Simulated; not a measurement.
## Electric field gradients in LaZn3P3

The cell is a computed structure from the Materials Project (it need not be an observed phase), atoms as given.

Space group P6_3/mmc (No. 194); a = 4.0490, c = 20.1838 Å, γ = 120.00°.

```
site  Wyckoff  site symmetry       x       y       z
  La       2a           -3m.  0.0000  0.0000  0.5000
 Zn3       2d           -6m2  0.6667  0.3333  0.2500
 Zn5       4f            3m.  0.6667  0.3333  0.6312
  P9       4f            3m.  0.6667  0.3333  0.0896
 P13       2c           -6m2  0.6667  0.3333  0.7500
```

One atom of each set is listed.

The numbers come from a DFT calculation (r2SCAN, plane waves and PAW, scalar-relativistic, 500 eV cutoff, Γ-centred 8×8×2 k-points, Fermi–Dirac smearing 0.02 eV).

Conventions: |V_zz| ≥ |V_yy| ≥ |V_xx|, η = (V_xx − V_yy)/V_zz, C_Q = eQV_zz/h. ν_Q = 3|C_Q|/[2I(2I − 1)].

La-139: I = 7/2, Q = 206.0 mb; ⁶⁷Zn: I = 5/2, Q = 122.0 mb. Q values from Pyykkö, Mol. Phys. 116, 1328 (2018).

| site | atoms | first shell | C_Q (MHz) | η | ν_Q (MHz) |
| --- | --- | --- | --- | --- | --- |
| La | 2 | 6 P at 2.96 Å | 14.1 | 0.00 | 1.01 |
| Zn3 | 2 | 3 P at 2.34 Å; also 2 P at 3.24 Å | 40.9 | 0.00 | 6.14 |
| Zn5 | 4 | 4 P at 2.40–2.48 Å | -3.16 | 0.00 | 0.475 |

An axis of threefold or higher order runs through La, Zn3 and Zn5, so V_zz lies along it and η is zero.

P has no stable isotope with a ground-state quadrupole moment in the table, so these sites are left out.

Without spin–orbit coupling (the program notes it for La) the gradients can shift by some per cent, and by up to a factor of two, as the program warns. With these PAW files V_zz is typically within 2 to 3 % of all-electron values, but misses above 10 % occur on Zn. With a gap of 0.4 eV on this mesh, the gradients can still move by some per cent as the k-mesh gets denser.

Timing: the run behind this (14 atoms in its input) took 47 s of wall time on one thread of Intel Xeon 6975P-C (Granite Rapids). The command was `dft run input.yaml --threads 1 --pin off --max-ram 2560MiB --backend cpu --events-out ev --progress --plain --runs-dir out`. The host was shared, and the program was a development build.
